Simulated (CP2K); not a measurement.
Runs of CP2K 2026.2 on CaCd. It takes space group Pm-3m (No. 221, cubic). Conventional cell: a = 3.809 Å, b = 3.809 Å, c = 3.809 Å, α = 90.00°, β = 90.00°, γ = 90.00°. Cd (site symmetry m-3m) is surrounded by 8 Ca at 3.30 Å. Ca (site symmetry m-3m) is surrounded by 8 Cd at 3.30 Å. The cell comes from a database or a generator and needn't be the stable form of this composition.

| potentials or basis | ADDED_MOS | gap on the mesh (eV) | pressure (GPa) |
| --- | --- | --- | --- |
| GTH_POTENTIALS Cd GTH-PBE-q12, Ca GTH-PBE-q10; TZVP-MOLOPT-SR-GTH basis | [10] | none | 1.1 |
| POTENTIAL_UZH Cd GTH-PBE-q12, Ca GTH-PBE-q10; DZVP-MOLOPT-PBE-GTH basis | [10] | none | 1.7 |
| POTENTIAL_UZH Cd GTH-PBE-q12, Ca GTH-PBE-q10; ccGRB-D basis | [10] | none | 5.7 |
| POTENTIAL_UZH Cd GTH-PBE-q12, Ca GTH-PBE-q10; TZV2P-MOLOPT-PBE-GTH basis | [10] | none | 1.1 |
| GTH_POTENTIALS Cd GTH-PBE-q12, Ca GTH-PBE-q10; DZVP-MOLOPT-SR-GTH basis | [10] | none | (a) |
| GTH_POTENTIALS Cd GTH-PBE-q12, Ca GTH-PBE-q10; SZV-MOLOPT-SR-GTH basis | [3] | none | 6.4 |
| POTENTIAL_UZH Cd GTH-PBE-q12, Ca GTH-PBE-q10; TZVP-MOLOPT-PBE-GTH basis | [10] | none | 1.1 |

Alike in all rows: task single point; level PBE; no spin polarisation; cell as given; k mesh 7 × 7 × 7; smearing fermi-dirac 0.05 eV.

Q: Fill in the values left out.

A: (a) 1.6.

Caveats: the basis of atomic orbitals isn't converged, which shifts pressures, moduli and gaps; a minimal basis gives rough bond lengths, pressures and levels (some runs).

A k mesh can miss the band edges, and the runs leave out spin-orbit coupling on Cd.

A gap of «none» marks a metal or a gap under the smearing width.

Run times: 7 timed runs behind this (PBE single point; inputs of 2 atoms) took 4.9 to 30 s of wall time each (median 17 s), on one thread of Arm Neoverse V2. Launch command: `OMP_NUM_THREADS=1 cp2k.psmp -i cacd_scf.inp -o cacd_scf.out`. The hosts were shared, so the times are rough.
